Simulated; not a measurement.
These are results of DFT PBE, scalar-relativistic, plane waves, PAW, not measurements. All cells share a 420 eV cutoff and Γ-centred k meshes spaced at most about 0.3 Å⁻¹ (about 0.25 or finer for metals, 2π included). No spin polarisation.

Temperature and zero-point effects are left out.

Problem. Order these relaxed structures of Sr₂HfO₄ by energy, lowest first, with the energy over the lowest of them.
A.

```
Sr Hf O
1.0
    -2.06328    2.06328    6.40394
     2.06328   -2.06328    6.40394
     2.06328    2.06328   -6.40394
Sr Hf O
2 1 4
Direct
  0.64773 0.64773 0.00000
  0.35227 0.35227 0.00000
  0.00000 0.00000 0.00000
  0.50000 0.00000 0.50000
  0.00000 0.50000 0.50000
  0.83529 0.83529 0.00000
  0.16471 0.16471 0.00000
```

B.

```
Sr Hf O
1.0
    -3.12810    3.12810    3.49113
     3.12810   -3.12810    3.49113
     3.12810    3.12810   -3.49113
Sr Hf O
2 1 4
Direct
  0.25000 0.75000 0.50000
  0.00000 0.00000 0.00000
  0.50000 0.50000 0.00000
  0.72790 0.72790 0.45580
  0.27210 0.27210 0.54420
  0.27210 0.72790 0.00000
  0.72790 0.27210 0.00000
```

Solution. A (0 meV/atom), B (880 meV/atom). Forms: A I4/mmm; B I-4m2. Counting O atoms around Hf and Sr (those within 1.25 times the shortest such distance or 1.15 times the sum of covalent radii, 1.27 where that leaves under three; a plus sign parts nearer from farther groups; a slash parts the counts of unlike sites): A has Sr 1+8, Hf 6; B has Sr 4/8, Hf 4. Origin: A, reached from a Materials Project cell; B, invented.

Spin–orbit coupling, which can matter for Hf, is left out. Cells relaxed within their symmetry can be saddle points. Some types were kept out of the candidates beforehand, so the set may lack a known form.
